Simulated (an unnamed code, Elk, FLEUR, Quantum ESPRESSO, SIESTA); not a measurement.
# MgS: programs and potentials compared

```
CELL_PARAMETERS angstrom
0.00000 2.60165 2.60165
2.60165 0.00000 2.60165
2.60165 2.60165 0.00000
ATOMIC_POSITIONS crystal
S 0.50000 0.50000 0.50000
Mg 0.00000 0.00000 0.00000
```

Alike in all runs: task band structure; functional PBE; k mesh 9 × 9 × 9; occupations fermi-dirac, width 0.05 eV; no spin polarisation; no spin-orbit coupling. Pressure is positive in compression and, in plane waves, holds the error of the finite cutoff. Gaps are the smaller of the mesh's and the band path's.

| program and potentials | plane-wave cutoff (eV) | notes | band gap (eV) | pressure (GPa) |
| --- | --- | --- | --- | --- |
| FLEUR, all-electron, FLAPW | - | - | 2.79 | - |
| Quantum ESPRESSO, SG15 PBE 1.2 | 952 | - | ? | ? |
| SIESTA, files PseudoDojo sr-pbe-0.4.1-standard, DZP (energy shift 0.003 Ry; two zetas on semicore shells) | - | atomic basis | 2.72 | 3.35 |
| Elk, all-electron APW+lo | - | - | 2.79 | - |
| Quantum ESPRESSO, PseudoDojo 0.4.1 SR PBE standard | 1143 | - | 2.79 | 1.22 |
| unnamed code, all-electron LAPW, scalar-relativistic | - | - | 2.79 | 1.15 |

Q: Estimate from the other rows what the run with Quantum ESPRESSO, SG15 PBE 1.2 gave.

A: Band gap 2.80 eV; pressure 0.90 GPa. The other rows, which needn't bracket it: band gap 2.72 to 2.79; pressure 1.15 to 3.35.

The unnamed code was a development build. The version of Quantum ESPRESSO was 7.5.
